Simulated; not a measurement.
La on a Ge site in EuZnGe

Level of theory: PBEsol, collinear spin, scalar-relativistic; plane waves to 420 eV (PAW set soft_2), k-mesh 3×3×3.

The relaxed host crystal (no gap at this level of theory):

```
Eu Ge Zn
1.0
     4.20127    0.00000    0.00000
    -2.10063    3.63840    0.00000
     0.00000    0.00000    4.27414
Eu Ge Zn
1 1 1
Direct
  0.00000 0.00000 0.00000
  0.66667 0.33333 0.50000
  0.33333 0.66667 0.50000
```

Supercell of 24 atoms, rows of the matrix [[-2,-2,0],[2,0,0],[0,0,2]] times the cell vectors; La on a Ge site at (0.667, 0.333, 0.500) in fractions of the cell above. Atoms are relaxed at the host's cell. The cell loses 1 of its 8 Ge, so this is a heavily doped crystal.

Distances from the La atom (Å), by shell of the perfect crystal:

```
shell  perfect crystal  relaxed, charge 0
 3 Zn             2.43               2.74
 6 Eu             3.23               3.35
```

| charge | moment of the cell (μB) | moment on La (μB) | 4f electrons on La | gap of the cell on the mesh (eV) |
| --- | --- | --- | --- | --- |
| 0 | 56.38 | 0.13 | 0.2 | 0.00 |

Formation energy of the neutral defect: 3.35 eV, taking atoms from and to the elements' standard states (no corrections for gases), so it belongs to those chemical potentials alone.

Caveats: 4f shell without a U, which puts 4f levels too near the Fermi level; open f or d shells may hold a state above the lowest; small supercell, so energies and levels can be off by tenths of an eV; the atoms kept the symmetry of the start, so a distorted state could lie lower.

Wall times, where recorded: PBEsol cell relaxation (3 atoms), 32 s; PBEsol single point (24 atoms), 77 s; PBEsol relaxation (24 atoms), 5.4 min. They ran on 8 threads of Arm Neoverse V1. Launch command: `dft run input.yaml --threads 8 --pin off --max-ram 14336MiB --backend cpu --events-out ev --progress --plain --runs-dir out`. Each time covers all that its run computed. The machines were shared, and the program was a development build.
